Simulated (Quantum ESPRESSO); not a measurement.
# ScPt (Pm-3m) in Quantum ESPRESSO: reference runs

How does ScPt come out in PBE? The cell is run as given and disturbed.

Everything below comes from runs of Quantum ESPRESSO 7.5. Logs are shortened: lines on timing, memory, paths and dates and some standing lists are left out, and cuts for length are marked.

### 1 The crystal as given

It takes space group Pm-3m (No. 221, cubic). Conventional cell: a = 3.270 Å, b = 3.270 Å, c = 3.270 Å, α = 90.00°, β = 90.00°, γ = 90.00°. Pt (site symmetry m-3m) is surrounded by 8 Sc at 2.83 Å. Sc (site symmetry m-3m) has 8 Pt at 2.83 Å as nearest neighbours.

### 2 Single point, PBE

Contents of pw.in:

```
&CONTROL
  calculation = 'scf'
  prefix = 'pwscf'
  outdir = './tmp'
  pseudo_dir = './pseudo'
  tprnfor = .true.
  tstress = .true.
  disk_io = 'nowf'
/
&SYSTEM
  ibrav = 0
  nat = 2
  ntyp = 2
  ecutwfc = 60
  ecutrho = 440
  nbnd = 21
  occupations = 'smearing'
  smearing = 'fd'
  degauss = 0.00367493
/
&ELECTRONS
  conv_thr = 4d-10
  electron_maxstep = 120
  mixing_beta = 0.5
/
ATOMIC_SPECIES
Pt   195.0840 pt_pbe_v1.4.uspp.F.UPF
Sc    44.9559 Sc_ONCV_PBE-1.0.oncvpsp.upf
CELL_PARAMETERS angstrom
   3.2700000000    0.0000000000    0.0000000000
   0.0000000000    3.2700000000    0.0000000000
   0.0000000000    0.0000000000    3.2700000000
ATOMIC_POSITIONS crystal
Pt     0.0000000000    0.0000000000    0.0000000000
Sc     0.5000000000    0.5000000000    0.5000000000
K_POINTS automatic
8 8 8 0 0 0
```

Potentials or basis: SSSP 1.3 efficiency PBE.

Run with:

```sh
> OMP_NUM_THREADS=1 pw.x -in pw.in > pw.out
```

pw.out:

```text
This program is part of the open-source Quantum ESPRESSO suite
     for quantum simulation of materials; please cite
[... 9 lines left out ...]
     --------------------
     sticks:   dense  smooth     PW     G-vecs:    dense   smooth      PW
     Sum        1353     733    221                36785    14795    2517

     Using Slab Decomposition

     bravais-lattice index     =            0
     lattice parameter (alat)  =       6.1794  a.u.
     unit-cell volume          =     235.9608 (a.u.)^3
     number of atoms/cell      =            2
     number of atomic types    =            2
     number of electrons       =        27.00
     number of Kohn-Sham states=           21
     kinetic-energy cutoff     =      60.0000  Ry
     charge density cutoff     =     440.0000  Ry
     scf convergence threshold =      4.0E-10
     mixing beta               =       0.5000
     number of iterations used =            8  plain     mixing
     Exchange-correlation= PBE
                           (   1   4   3   4   0   0   0)

     celldm(1)=   6.179404  celldm(2)=   0.000000  celldm(3)=   0.000000
     celldm(4)=   0.000000  celldm(5)=   0.000000  celldm(6)=   0.000000

     crystal axes: (cart. coord. in units of alat)
               a(1) = (   1.000000   0.000000   0.000000 )
               a(2) = (   0.000000   1.000000   0.000000 )
               a(3) = (   0.000000   0.000000   1.000000 )

     reciprocal axes: (cart. coord. in units 2 pi/alat)
               b(1) = (  1.000000  0.000000  0.000000 )
               b(2) = (  0.000000  1.000000  0.000000 )
               b(3) = (  0.000000  0.000000  1.000000 )

     PseudoPot. # 1 for Pt read from file:
     pt_pbe_v1.4.uspp.F.UPF
     Pseudo is Ultrasoft + core correction, Zval = 16.0
     Generated by new atomic code, or converted to UPF format
     Using radial grid of  985 points,  6 beta functions with:
                l(1) =   0
                l(2) =   0
                l(3) =   1
                l(4) =   1
                l(5) =   2
                l(6) =   2
     Q(r) pseudized with  8 coefficients,  rinner =    1.300   1.300   1.300
                                                       1.300   1.300

     PseudoPot. # 2 for Sc read from file:
     Sc_ONCV_PBE-1.0.oncvpsp.upf
     Pseudo is Norm-conserving, Zval = 11.0
     Generated using ONCVPSP code by D. R. Hamann
     Using radial grid of 1662 points,  6 beta functions with:
                l(1) =   0
                l(2) =   0
                l(3) =   1
                l(4) =   1
                l(5) =   2
                l(6) =   2

     atomic species   valence    mass     pseudopotential
     Pt               16.00   195.08400     Pt( 1.00)
     Sc               11.00    44.95590     Sc( 1.00)

     48 Sym. Ops., with inversion, found

   Cartesian axes

     site n.     atom                  positions (alat units)
         1        Pt     tau(   1) = (   0.0000000   0.0000000   0.0000000  )
         2        Sc     tau(   2) = (   0.5000000   0.5000000   0.5000000  )

     number of k points=    35  Fermi-Dirac smearing, width (Ry)=  0.0037
                       cart. coord. in units 2pi/alat
        k(    1) = (   0.0000000   0.0000000   0.0000000), wk =   0.0039062
        k(    2) = (   0.0000000   0.0000000   0.1250000), wk =   0.0234375
        k(    3) = (   0.0000000   0.0000000   0.2500000), wk =   0.0234375
        k(    4) = (   0.0000000   0.0000000   0.3750000), wk =   0.0234375
        k(    5) = (   0.0000000   0.0000000  -0.5000000), wk =   0.0117188
        k(    6) = (   0.0000000   0.1250000   0.1250000), wk =   0.0468750
[... 27 lines left out ...]
        k(   34) = (   0.3750000  -0.5000000  -0.5000000), wk =   0.0234375
        k(   35) = (  -0.5000000  -0.5000000  -0.5000000), wk =   0.0039062

     Dense  grid:    36785 G-vectors     FFT dimensions: (  45,  45,  45)

     Smooth grid:    14795 G-vectors     FFT dimensions: (  32,  32,  32)

     Initial potential from superposition of free atoms

     starting charge      26.4973, renormalised to      27.0000

     negative rho (up, down):  1.845E-01 0.000E+00
     Starting wfcs are   22 randomized atomic wfcs

     Self-consistent Calculation

     iteration #  1     ecut=    60.00 Ry     beta= 0.50
     Davidson diagonalization with overlap
     ethr =  1.00E-02,  avg # of iterations =  2.6

     negative rho (up, down):  1.685E-01 0.000E+00

     total energy              =    -301.49717869 Ry
     estimated scf accuracy    <       2.47351161 Ry

     iteration #  2     ecut=    60.00 Ry     beta= 0.50
     Davidson diagonalization with overlap
     ethr =  9.16E-03,  avg # of iterations =  2.0

     negative rho (up, down):  1.723E-01 0.000E+00

     total energy              =    -302.55401322 Ry
     estimated scf accuracy    <       2.77672910 Ry
[... 82 lines left out ...]
     iteration # 12     ecut=    60.00 Ry     beta= 0.50
     Davidson diagonalization with overlap
     ethr =  2.15E-10,  avg # of iterations =  2.0

     negative rho (up, down):  1.703E-01 0.000E+00

     total energy              =    -302.73863203 Ry
     estimated scf accuracy    <          3.2E-09 Ry

     iteration # 13     ecut=    60.00 Ry     beta= 0.50
     Davidson diagonalization with overlap
     ethr =  1.20E-11,  avg # of iterations =  1.9

     negative rho (up, down):  1.703E-01 0.000E+00

     End of self-consistent calculation

          k = 0.0000 0.0000 0.0000 (  1863 PWs)   bands (ev):

   -35.9404 -35.9404 -35.9404 -32.8513 -11.3742 -11.3742 -11.3742   8.8956
    11.7594  11.7594  14.1422  14.1422  14.1422  18.4634  18.4634  20.4625
    20.4625  20.4625  24.3045  24.3045  24.3045

          k = 0.0000 0.0000 0.1250 (  1863 PWs)   bands (ev):

   -35.9468 -35.9399 -35.9399 -32.8468 -11.4101 -11.3726 -11.3726   9.1791
    11.8602  11.9380  14.0802  14.0802  14.1953  18.2522  18.5030  19.9290
    19.9290  20.3568  23.2146  25.1883  25.1883

          k = 0.0000 0.0000 0.2500 (  1835 PWs)   bands (ev):

   -35.9621 -35.9388 -35.9388 -32.8360 -11.4959 -11.3688 -11.3688   9.9552
    12.1291  12.4209  13.9366  13.9366  14.3303  17.7241  18.2904  19.0554
    19.0554  20.0969  21.5428  27.0939  27.0939
[... 55 lines left out ...]
          k = 0.0000 0.3750 0.3750 (  1863 PWs)   bands (ev):

   -35.9709 -35.9693 -35.9352 -32.8140 -11.5468 -11.5372 -11.3454  11.4633
    12.0098  13.2424  13.4248  14.3558  14.7493  17.4591  17.9815  18.6324
    19.8456  20.4883  21.0783  24.1741  27.3472

          k = 0.0000 0.3750-0.5000 (  1852 PWs)   bands (ev):

   -35.9756 -35.9688 -35.9347 -32.8121 -11.5719 -11.5354 -11.3421  11.5141
    11.8336  13.1856  13.2562  14.5858  15.9071  16.6803  18.0714  18.7391
    20.2199  20.4057  20.7823  24.1807  26.6238

          k = 0.0000-0.5000-0.5000 (  1852 PWs)   bands (ev):

   -35.9742 -35.9742 -35.9343 -32.8106 -11.5645 -11.5645 -11.3384  11.4604
    11.6774  13.0991  13.0991  15.3794  16.1894  17.2836  17.2836  18.9684
    20.5165  20.5165  20.6168  23.6527  26.1157

          k = 0.1250 0.1250 0.1250 (  1851 PWs)   bands (ev):

   -35.9470 -35.9448 -35.9448 -32.8391 -11.4129 -11.4011 -11.4011   9.7160
    12.1649  12.1649  13.9014  13.9014  14.2057  18.3329  18.3329  18.8932
    19.8960  19.8960  24.6171  24.6249  24.6249

          k = 0.1250 0.1250 0.2500 (  1860 PWs)   bands (ev):

   -35.9605 -35.9445 -35.9437 -32.8302 -11.4878 -11.3996 -11.3972  10.4261
    12.3820  12.6303  13.7154  13.7212  14.1068  18.0392  18.1996  18.7386
    19.0152  19.9830  22.6850  25.6256  26.3171

          k = 0.1250 0.1250 0.3750 (  1854 PWs)   bands (ev):
[... 29 lines left out ...]
          k = 0.1250 0.3750 0.3750 (  1841 PWs)   bands (ev):

   -35.9701 -35.9687 -35.9405 -32.8114 -11.5435 -11.5359 -11.3772  11.7758
    12.1488  13.1591  13.2811  14.3445  14.6334  17.4426  17.7623  18.8398
    20.2113  20.2672  21.8561  23.9412  27.3018

          k = 0.1250 0.3750-0.5000 (  1850 PWs)   bands (ev):

   -35.9749 -35.9683 -35.9400 -32.8094 -11.5698 -11.5339 -11.3741  11.8437
    11.9578  13.0917  13.1674  14.5376  15.9051  16.4815  17.7531  18.9374
    20.3663  20.8586  21.2719  23.9223  26.5704

          k = 0.1250-0.5000-0.5000 (  1852 PWs)   bands (ev):

   -35.9737 -35.9737 -35.9396 -32.8077 -11.5633 -11.5633 -11.3708  11.7924
    11.8184  13.0275  13.0275  15.3878  16.2228  16.9127  16.9127  19.1491
    20.6280  21.1284  21.1284  23.3468  26.0225

          k = 0.2500 0.2500 0.2500 (  1854 PWs)   bands (ev):

   -35.9583 -35.9556 -35.9556 -32.8170 -11.4745 -11.4654 -11.4654  11.6935
    13.0842  13.0842  13.2916  13.3438  13.3438  18.2138  18.2138  19.2496
    19.2496  19.4469  24.0987  24.6921  24.6921

          k = 0.2500 0.2500 0.3750 (  1856 PWs)   bands (ev):

   -35.9701 -35.9552 -35.9543 -32.8108 -11.5441 -11.4617 -11.4582  12.2368
    12.8113  13.0406  13.2393  13.2816  14.2570  17.4271  17.9598  18.9499
    19.8803  20.3398  22.8321  24.4260  26.2140

          k = 0.2500 0.2500-0.5000 (  1856 PWs)   bands (ev):

   -35.9757 -35.9543 -35.9538 -32.8082 -11.5750 -11.4602 -11.4529  12.3694
    12.6363  12.9871  13.2866  13.2955  15.8238  15.8939  17.8351  18.8777
    20.1759  21.2079  21.8030  24.6422  27.2925

          k = 0.2500 0.3750 0.3750 (  1838 PWs)   bands (ev):

   -35.9683 -35.9674 -35.9534 -32.8052 -11.5357 -11.5327 -11.4534  12.3225
    12.8048  12.9697  12.9986  14.3083  14.3911  17.3307  17.3936  19.4019
    20.1036  21.2353  23.2031  23.2139  26.2505

          k = 0.2500 0.3750-0.5000 (  1838 PWs)   bands (ev):

   -35.9733 -35.9670 -35.9528 -32.8028 -11.5646 -11.5302 -11.4506  12.2411
    12.7593  12.8858  13.0033  14.3956  15.8701  16.1129  17.3302  19.4792
    20.3941  22.0628  22.3162  23.1545  26.5153

          k = 0.2500-0.5000-0.5000 (  1820 PWs)   bands (ev):

   -35.9723 -35.9723 -35.9523 -32.8006 -11.5603 -11.5603 -11.4483  12.1613
    12.7438  12.8636  12.8636  15.4082  16.2678  16.2678  16.2801  19.6611
    20.6551  22.3823  22.4919  22.4919  25.8282

          k = 0.3750 0.3750 0.3750 (  1854 PWs)   bands (ev):

   -35.9668 -35.9661 -35.9661 -32.7989 -11.5295 -11.5295 -11.5270  12.4869
    12.7950  12.7950  14.2119  14.2588  14.2588  16.9974  16.9974  20.1168
    20.1168  22.0499  22.4537  24.7571  24.7571

          k = 0.3750 0.3750-0.5000 (  1846 PWs)   bands (ev):

   -35.9717 -35.9658 -35.9656 -32.7963 -11.5595 -11.5282 -11.5246  12.4699
    12.7264  12.7771  14.2038  14.2340  15.8160  15.8586  16.8808  20.1323
    20.4913  21.5954  23.4626  23.6206  26.1747

          k = 0.3750-0.5000-0.5000 (  1844 PWs)   bands (ev):

   -35.9710 -35.9710 -35.9651 -32.7935 -11.5574 -11.5574 -11.5248  12.5071
    12.7111  12.7111  14.1411  15.4286  15.7821  15.7821  16.1906  20.3358
    20.6825  20.9253  24.1553  24.1553  25.7660

          k =-0.5000-0.5000-0.5000 (  1856 PWs)   bands (ev):

   -35.9704 -35.9704 -35.9704 -32.7906 -11.5562 -11.5562 -11.5562  12.6510
    12.6510  12.6510  15.4371  15.4371  15.6067  15.6067  15.6067  20.0954
    20.6939  20.6939  25.9548  25.9549  25.9549

     the Fermi energy is    17.1155 ev

!    total energy              =    -302.73863204 Ry
     estimated scf accuracy    <          6.4E-11 Ry
     smearing contrib. (-TS)   =      -0.00099356 Ry
     internal energy E=F+TS    =    -302.73763848 Ry

     The total energy is F=E-TS. E is the sum of the following terms:
     one-electron contribution =     -61.31941908 Ry
     hartree contribution      =      46.25620964 Ry
     xc contribution           =     -68.89240448 Ry
     ewald contribution        =    -218.78202456 Ry

     convergence has been achieved in  13 iterations

     negative rho (up, down):  1.703E-01 0.000E+00

     Forces acting on atoms (cartesian axes, Ry/au):

     atom    1 type  1   force =     0.00000000    0.00000000    0.00000000
     atom    2 type  2   force =     0.00000000    0.00000000    0.00000000

     Total force =     0.000000     Total SCF correction =     0.000000

     Computing stress (Cartesian axis) and pressure

     negative rho (up, down):  1.703E-01 0.000E+00
          total   stress  (Ry/bohr**3)                   (kbar)     P=       42.53
   0.00028908   0.00000000   0.00000000           42.53        0.00        0.00
   0.00000000   0.00028908   0.00000000            0.00       42.53        0.00
   0.00000000   0.00000000   0.00028908            0.00        0.00       42.53

=------------------------------------------------------------------------------=
   JOB DONE.
=------------------------------------------------------------------------------=
```

It took 21 s on 1 thread of Arm Neoverse V1, shared host; peak memory 0.18 GiB.

What came out:

```yaml
Free_energy: -4118.9689 eV
Pressure: 4.3 GPa
Band_gap_on_the_k_mesh: none (metal or under the smearing width)
```

Levels at points of the mesh, in eV from the Fermi level:
```tsv
k point	band 9	band 10	band 11	band 12	band 13	band 14	band 15	band 16	band 17	band 18
(0.00, 0.00, 0.00)	-5.36	-5.36	-2.97	-2.97	-2.97	1.35	1.35	3.35	3.35	3.35
(0.00, 0.00, -0.50)	-4.51	-3.44	-3.37	-3.37	-2.58	-1.03	-0.21	1.09	1.09	2.60
(0.00, -0.50, -0.50)	-5.44	-4.02	-4.02	-1.74	-0.93	0.17	0.17	1.85	3.40	3.40
(-0.50, -0.50, -0.50)	-4.46	-4.46	-1.68	-1.68	-1.51	-1.51	-1.51	2.98	3.58	3.58
```

### 3 Single point, PBE (atoms moved at random, drawn with an rms of 0.05 Å)

Edit pw.in of step 2 so:

```diff
@@ -33,4 +33,4 @@
 ATOMIC_POSITIONS crystal
-Pt     0.0000000000    0.0000000000    0.0000000000
-Sc     0.5000000000    0.5000000000    0.5000000000
+Pt    -0.0025280000    0.0006810000    0.0073810000
+Sc     0.4896450000    0.4855950000    0.5186300000
 K_POINTS automatic
```

Potentials or basis: SSSP 1.3 efficiency PBE.

Run with:

```sh
> OMP_NUM_THREADS=1 pw.x -in pw.in > pw.out
```

It took 2.1 min on 1 thread of Arm Neoverse V1, shared host; peak memory 0.31 GiB.

The run converged. Its results:

| Property | Result |
| --- | --- |
| Free energy | -4118.9600 eV |
| Pressure | 4.5 GPa |
| Largest force | 0.267 eV/Å |
| Band gap on the k mesh | none (metal or under the smearing width) |

Forces on the atoms (eV/Å):
```
Pt  -0.103 -0.198  0.148
Sc   0.103  0.198 -0.148
```

Stress tensor (GPa, compression positive):
```
 4.49  0.07 -0.05
 0.07  4.46 -0.10
-0.05 -0.10  4.48
```

Levels at points of the mesh, in eV from the Fermi level:
| k point | band 10 | band 11 | band 12 | band 13 | band 14 | band 15 | band 16 | band 17 |
| --- | --- | --- | --- | --- | --- | --- | --- | --- |
| (0.00, 0.00, 0.00) | -5.35 | -2.98 | -2.97 | -2.97 | 1.33 | 1.35 | 3.34 | 3.34 |
| (0.00, 0.00, -0.50) | -3.44 | -3.38 | -3.37 | -2.59 | -1.04 | -0.19 | 1.10 | 1.10 |
| (0.00, -0.50, -0.50) | -4.02 | -4.02 | -1.74 | -0.93 | 0.17 | 0.17 | 1.87 | 3.40 |
| (-0.50, -0.50, -0.50) | -4.46 | -1.68 | -1.68 | -1.51 | -1.51 | -1.50 | 2.98 | 3.58 |
| (-0.50, 0.00, 0.00) | -3.45 | -3.38 | -3.37 | -2.59 | -1.04 | -0.19 | 1.10 | 1.10 |
| (0.00, -0.50, 0.00) | -3.44 | -3.38 | -3.37 | -2.59 | -1.04 | -0.19 | 1.10 | 1.10 |
| (-0.50, 0.00, 0.50) | -4.01 | -4.01 | -1.74 | -0.93 | 0.17 | 0.17 | 1.86 | 3.39 |
| (-0.50, 0.50, 0.00) | -4.02 | -4.01 | -1.74 | -0.93 | 0.17 | 0.17 | 1.86 | 3.40 |
